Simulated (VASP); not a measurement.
This VASP 6.6.1 run on TiH2 needs a look.

File INCAR:

```
  PREC = Accurate
  ENCUT = 500
  EDIFF = 1E-6
  ISMEAR = -5
  SIGMA = 0.05
  LREAL = F
  LASPH = T
  NELM = 63
  ALGO = Damped
  ISIF = 2
  LWAVE = F
  LCHARG = F
  METAGGA = R2SCAN
  LHFCALC = T
  AEXX = 0.5
  LMIXTAU = T
  PRECFOCK = Normal
  LOPTICS = T
  NBANDS = 35
  NEDOS = 1000
  CSHIFT = 0.05
  TIME = 8.0
```

KPOINTS

```
Automatic mesh
0
Gamma
  6 6 6
```

The input POSCAR:

```
TiH2
1.0
   -1.5527380611      1.5527380611      2.0750182607
    1.5527380611     -1.5527380611      2.0750182607
    1.5527380611      1.5527380611     -2.0750182607
Ti H
1 2
Cartesian
    0.0000000000      0.0000000000      0.0000000000
    1.5527380611      0.0000000000      1.0375091304
    0.0000000000      1.5527380611      1.0375091304
```

Potentials or basis: VASP PAW PBE potentials, release 64 (Ti, H).

Command:

```console
$ cat potpaw_PBE.64/Ti/POTCAR potpaw_PBE.64/H/POTCAR > POTCAR
$ mpirun -np 1 vasp_std > vasp.out
```

OUTCAR:

```text
PREC = Accurate
   ENCUT = 500
   EDIFF = 1E-6
   ISMEAR = -5
   LREAL = F
   LASPH = T
   NELM = 63
   ISIF = 2
   METAGGA = R2SCAN
   LHFCALC = T
   AEXX = 0.5
   PRECFOCK = Normal

 ion  position               nearest neighbor table
   1  0.000  0.000  0.000-   2 1.87   3 1.87   3 1.87   2 1.87   2 1.87   3 1.87   3 1.87   2 1.87

   2  0.250  0.750  0.500-   1 1.87   1 1.87   1 1.87   1 1.87
   3  0.750  0.250  0.500-   1 1.87   1 1.87   1 1.87   1 1.87

  LATTYP: Found a body centered tetragonal cell.
 ALAT       =     3.1054761222
 C/A-ratio  =     1.3363607892

  Lattice vectors:

 A1 = (  -1.5527380611,   1.5527380611,   2.0750182607)
 A2 = (   1.5527380611,  -1.5527380611,   2.0750182607)
 A3 = (   1.5527380611,   1.5527380611,  -2.0750182607)

[... 148 lines left out ...]
   IMIX   =      4    mixing-type and parameters
     AMIX     =   0.40;   BMIX     =  1.00
     AMIX_MAG =   1.60;   BMIX_MAG =  1.00
  volume/ion in A,a.u.               =       6.67        45.01
  Fermi-wavevector in a.u.,A,eV,Ry     =   1.095719  2.070608 16.335153  1.200600
  Thomas-Fermi vector in A             =   2.232048
   LORBIT       =      0    0 simple, 1 ext, 2 COOP (PROOUT), +10 PAW based schemes
   METAGGA = R2SCAN    functional components
   LHFCALC =     T    Hartree Fock is set to
   PRECFOCK=normal    Normal, Fast or Accurate (Low or Medium for compatibility)
   ENCUT4O =  -1.0   cutoff for four orbital integrals eV
   NKREDX  =     1    reduce k-point grid by
   NKREDY  =     1    reduce k-point grid by
   NKREDZ  =     1    reduce k-point grid by
   AEXX    =    0.5000 exact exchange contribution
   HFSCREEN=    0.0000 screening length (either q_TF or 0.3 A-1)
   HFSCREENC=   0.0000 screening length for correlation (either q_TF or 0.3 A-1)
   ENCUTFOCK=  -1.0 apply spherical cutoff to Coloumb kernel
   IVDW    =     0    specifies the selected vdW correction
   LEPSILON=     F    determine dielectric tensor
   LRPA    =     F    only Hartree local field effects (RPA)
 non-spin polarized calculation
 Fermi weights with tetrahedron method with Bloechl corrections
  energy-cutoff  :      500.00
  volume of cell :       20.01
 maximum number of plane-waves:       522
 NGX is ok and might be reduce to    24
  NGX = 18; NGY = 18; NGZ = 18
   NGX = 11   NGY = 11   NGZ = 11

 number of electron       6.0000001 magnetization

 Free energy of the ion-electron system (eV)
  ---------------------------------------------------
  ext. energy  EPLUGINS =         0.00000000
  ---------------------------------------------------
  free energy    TOTEN  =       -30.81938886 eV

  energy without entropy =      -30.81938886  energy(sigma->0) =      -30.81938886
```

On the terminal:

```text
POSCAR found type information on POSCAR TiH
[... 32 lines left out ...]
 -----------------------------------------------------------------------------
```

Problem. How did it end, and where is the flaw?

Solution. The calculation hadn't finished when its time ran out. The input holds a flaw that was put in on purpose: damping step far too long (ALGO = Damped; TIME = 8).

Timing: the VASP run behind this (3 atoms in its input) was stopped at its time limit after 6 min of wall time on one MPI rank of Intel Xeon Platinum 8488C (Sapphire Rapids). The host was shared with other jobs.
